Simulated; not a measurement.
The cell is the one relaxed in the Materials Project (mp-260), not relaxed further here; entries there can be hypothetical.

CrB: DFT, LDA, PAW with the program's default frozen-core files, scalar-relativistic.

Command: `dft run input.yaml --threads 1 --pin off --max-ram 4096MiB --backend cpu --events-out ev --progress --plain --runs-dir out` The run took 81 s on 1 thread of Arm Neoverse V1, on a shared host, peak memory 0.57 GiB.

```yaml
crystal:
  lattice:
    - [1.4516971566, -3.8991429, 0.0]
    - [1.4516971566, 3.8991429, 0.0]
    - [0.0, 0.0, 2.90195057]
  atoms:
    - { symbol: Cr, position: [0.85462094, 0.14537906, 0.25] }
    - { symbol: Cr, position: [0.14537906, 0.85462094, 0.75] }
    - { symbol: B, position: [0.56494134, 0.43505866, 0.25] }
    - { symbol: B, position: [0.43505866, 0.56494134, 0.75] }
kpoints:
  mp_grid: { grid: [15, 15, 14] }
  band_path:
    path:
      - [0.0, 0.0, 0.0]
      - [-0.5, 0.5, 0.0]
      - [-0.2846540308, 0.7153459692, 0.0]
      - [0.2846540308, 0.2846540308, 0.0]
      - [0.0, 0.0, 0.0]
      - [0.0, 0.0, 0.5]
      - [0.2846540308, 0.2846540308, 0.5]
      - [-0.2846540308, 0.7153459692, 0.5]
      - [-0.5, 0.5, 0.5]
    npoints: 14
scf:
  occupations: { method: fermi_dirac, width: 0.05 }
hamiltonian:
  xc: lda
  pseudopotentials: { kind: paw }
output:
  forces: true
  stress: true
  eigenvalues: true
  efg: { contact_densities: true }
  populations: true
  bader: true
  dos: { projected: true, de: 0.2, e_range: [-14, 8] }
  write_density: true
  write_potential: true
  elf: true
  volumetric_format: npy
```

Output:

```
Engine: dft
Pseudopotentials: kind: paw
Pseudopotential: Cr, paw, valence charge 14, recommended cutoff 420 eV (normal)
Pseudopotential: B, paw, valence charge 3, recommended cutoff 420 eV (normal)
Functional definition: SPW92
  exchange = slater_x
  correlation = pw_c
Crystal: 4 atoms, lattice volume = 32.852 Å³
Basis set: ecut = 420 eV, 625 PW (Γ)
Bands: 21, of which v1, the nominal top of the filled ones, is band 17 counted from 1 (16 counted from 0)
Symmetry: 8 space group operations
Space group: Cmcm (ITA 63), of the structure as read, at distance tolerance 3.2e-5 Å
k-points: 512 of 3150
Non-local potential: Cr, projectors of the file, l = 0: 3, l = 1: 2, l = 2: 3, l = 3: 1
Non-local potential: B, projectors of the file, l = 0: 2, l = 1: 2, l = 2: 1
PAW form: soft (Blöchl's): semilocal exchange-correlation on the pseudo side does not see the compensation charge
PAW frozen core: Cr, regenerated for the run's functional, and the local potential with it (the file was generated under x = pbe(κ = 0.804, μ = 0.2195149727645171), c = pbe(β = 0.06672455060314922))
PAW frozen core: B, regenerated for the run's functional, and the local potential with it (the file was generated under x = pbe(κ = 0.804, μ = 0.2195149727645171), c = pbe(β = 0.06672455060314922))
PAW one-centre angular grid: Cr, 590 points (default); XC on 64 Gauss nodes
PAW one-centre angular grid: B, 110 points (default); XC on 64 Gauss nodes
Initial density: superposition of atomic densities (neutral atoms: chi_scale 0, normalization atom), corrected by the library's trained network
Initial wavefunctions: pseudopotential atomic-orbital guess
Functional: x = slater, c = lda
SCF iter   1: F=—  HF=-6947.973877 eV  |F-HF|=—  |Δ(HF+E_count)|=         —  Δρ=8.29e-3  dr2=1.33e-2  ethr=1.77e-3  ⟨swp⟩=4.6  Hψ=40798  notcnv=0
preconditioner: auto → Kerker (q_TF=auto, 2.744 Å⁻¹)  [metal: Δε(μ)=0.004 eV  Ē_g=5.538 eV  σ=0.050 eV  W_gap=0.02  n_scr=12 (ndim 8)  ℏωp=27.5 eV  f_vac=0.000  D(μ)=2.70/eV (n_scr^D=26)]
SCF iter   2: F=—  HF=-6947.970542 eV  |F-HF|=—  |Δ(HF+E_count)|=   3.34e-3  Δρ=4.23e-3  dr2=4.72e-3  ethr=3.92e-5  ⟨swp⟩=2.4  Hψ=19504  notcnv=0
SCF iter   3: F=—  HF=-6947.969536 eV  |F-HF|=—  |Δ(HF+E_count)|=   1.01e-3  Δρ=1.15e-3  dr2=3.13e-4  ethr=1.39e-5  ⟨swp⟩=2.1  Hψ=13679  notcnv=0
SCF iter   4: F=—  HF=-6947.969463 eV  |F-HF|=—  |Δ(HF+E_count)|=   7.33e-5  Δρ=2.50e-4  dr2=2.95e-5  ethr=9.21e-7  ⟨swp⟩=3.0  Hψ=19803  notcnv=0
SCF iter   5: F=—  HF=-6947.969455 eV  |F-HF|=—  |Δ(HF+E_count)|=   8.15e-6  Δρ=8.96e-5  dr2=3.16e-6  ethr=8.69e-8  ⟨swp⟩=2.0  Hψ=14893  notcnv=0
SCF iter   6: F=—  HF=-6947.969454 eV  |F-HF|=—  |Δ(HF+E_count)|=   8.84e-7  Δρ=1.92e-5  dr2=1.50e-7  ethr=9.28e-9  ⟨swp⟩=2.0  Hψ=14828  notcnv=0
SCF iter   7: F=-6947.969454 eV  HF=-6947.969454 eV  |F-HF|=3.07e-9  |Δ(HF+E_count)|=   4.32e-8  Δρ=4.00e-6  dr2=3.07e-9  ethr=2.94e-10  ⟨swp⟩=7.0  Hψ=56427  notcnv=0
SCF 1 converged in 7 iterations: F = -6947.969454 eV  dr2 = 3.07e-9
  greatest PAW one-centre occupation: 1.000 electrons in one spin orbital (limit 2), on the Cr atom at site 1 (counted from 0), in its partial waves of l = 0
NSCF: frozen V_eff on 113 k-points
SCF converged after 7 iterations
Free energy (F): -6947.969454 eV
Harris-Foulkes:  -6947.969454 eV  (|F-HF|=3.07e-9)
Internal energy: -6947.947009 eV  (E = F + TS)
E sigma→0 (E₀):  -6947.958231 eV
Entropy (-TS):   -0.022444 eV (-5.611 meV/atom)
Fermi energy:    18.239094 eV
--- Per-component energies (eV) ---
  E_band       = -261.342347
  E_kinetic    = 792.680823
  E_local      = -2615.527928  (includes V_loc(G=0)·N_el)
  E_nonlocal   = 189.326492
  E_hartree    = 1148.195884
  E_xc         = -346.144417
  E_vxc        = -438.187979  (∫ρ·V_xc dr)
  E_paw        = -2426.771160  (= ΣΔE_a)
  E_vpaw       = -486.025395  (= ΣTr[D̂ρ^β])
  E_aug_tail   = 0.000592  (compensation charges beyond the density's cutoff)
  E_ewald      = -3690.529213
  E_core_change = 0.821918  (= ΣΔE_core)
  E_smearing   = -0.022444  (= −TS)
  E_closure    = 0.000000  (closes the sum)
  Σ components = -6947.969454   (vs F -6947.969454, Δ=0.00e0)
--- Forces (eV/Å), atoms counted from 1 ---
  atom   1  Cr     0.00000000    -0.05269006     0.00000000
  atom   2  Cr    -0.00000000     0.05269006     0.00000000
  atom   3  B      0.00000000     0.05099901     0.00000000
  atom   4  B     -0.00000000    -0.05099901     0.00000000
  max |Σ_I F_I| component: 6.94e-18 eV/Å
--- Stress (GPa, compression-positive) ---
      -10.293123      -0.000000       0.000000
       -0.000000     -10.602969      -0.000000
        0.000000      -0.000000     -10.650753
  P = ⅓ Tr σ = -10.5156 GPa (-105.156 kbar)
--- PAW observables at the nuclei: V_zz in 10²¹ V/m², potentials from the cell's mean, atoms counted from 1 ---
  atom   1  Cr V_zz =    -1.241839   η = 0.3478   by run symmetry: allowed
            electrostatic potential = -2865.938893 V   contact ρ = 75866.846088 e/Å³
  atom   2  Cr V_zz =    -1.241839   η = 0.3478   by run symmetry: allowed
            electrostatic potential = -2865.938893 V   contact ρ = 75866.846088 e/Å³
  atom   3  B  V_zz =    +0.048664   η = 0.4616   by run symmetry: allowed
            electrostatic potential = -334.820156 V   contact ρ = 475.938476 e/Å³
  atom   4  B  V_zz =    +0.048664   η = 0.4616   by run symmetry: allowed
            electrostatic potential = -334.820156 V   contact ρ = 475.938476 e/Å³
--- Band table (eV; the first three rows and the last of 512) ---
  k-point 0: bands = ["-53.1064", "-52.9768", "-24.9930", "-24.8042", "-24.7925", "-24.6598", "-24.5625", "-24.5384", "4.9742", "11.0177", "14.2450", "14.4816", "14.9200", "14.9203", "16.3634", "17.4557", "17.9680", "18.1006", "18.6476", "18.8942", "19.3924"]
  k-point 1: bands = ["-53.1041", "-52.9778", "-24.9871", "-24.8097", "-24.7900", "-24.6606", "-24.5730", "-24.5426", "5.0523", "11.0852", "14.0293", "14.2930", "14.8759", "15.1943", "16.2981", "17.3032", "18.0421", "18.1098", "18.6606", "18.8867", "19.4343"]
  k-point 2: bands = ["-53.0974", "-52.9806", "-24.9700", "-24.8246", "-24.7828", "-24.6632", "-24.6025", "-24.5553", "5.2840", "11.2756", "13.2637", "14.4290", "14.7658", "15.4648", "16.1089", "16.9057", "18.1632", "18.2396", "18.7078", "18.8740", "19.5493"]
  k-point 511: bands = ["-53.0275", "-53.0275", "-25.0259", "-25.0259", "-24.7100", "-24.7100", "-24.5639", "-24.5639", "8.7117", "8.7117", "13.0963", "13.0963", "15.6654", "15.6654", "16.1349", "16.1349", "17.6163", "17.6163", "18.6193", "18.6193", "19.5907"]
--- Löwdin populations: 4 sites ---
  site symbol       q [e]
     0     Cr     13.4870
     1     Cr     13.4870
     2      B      3.4588
     3      B      3.4588
  spilling = 0.003189 (of n_electrons = 34.000000)
--- Bader charges: 4 sites ---
  site symbol  charge [e]  shift [e]
     0     Cr      0.6854     0.0019
     1     Cr      0.6854     0.0019
     2      B     -0.6854     0.0019
     3      B     -0.6854     0.0019
  estimated error of the sums over rays = 6.7e-4 e
```

populations.tsv:

```
# site	symbol	l	j	q
# orbitals = lowdin
# n_electrons = 34.000000
# spilling = 0.003189
0	Cr	0_3S	-	1.978249
0	Cr	0_4S	-	0.338669
0	Cr	1_3P	-	5.984187
0	Cr	2_3D	-	5.185848
1	Cr	0_3S	-	1.978249
1	Cr	0_4S	-	0.338669
1	Cr	1_3P	-	5.984187
1	Cr	2_3D	-	5.185848
2	B	0_2S	-	0.800871
2	B	1_2P	-	2.657962
3	B	0_2S	-	0.800871
3	B	1_2P	-	2.657962
```

bader_charges.tsv:

```
# site	symbol	x_ang	y_ang	z_ang	partial_charge_e	electrons	volume_ang3	relative_density_drop	shared_charge_e	partial_wave_shift_e
# quadrature_error_electrons = 6.7e-4
0	Cr	1.4517	-2.7654	0.7255	0.68541	23.31459	8.98	-	0.68541	0.00186
1	Cr	1.4517	2.7654	2.1765	0.68540	23.31460	8.98	-	0.68540	0.00186
2	B	1.4517	-0.5064	0.7255	-0.68540	5.68540	7.44	-	-0.68540	0.00186
3	B	1.4517	0.5064	2.1765	-0.68541	5.68541	7.44	-	-0.68541	0.00186
```

Spin polarisation is left out, and whether a magnetic state lies lower isn't shown here.
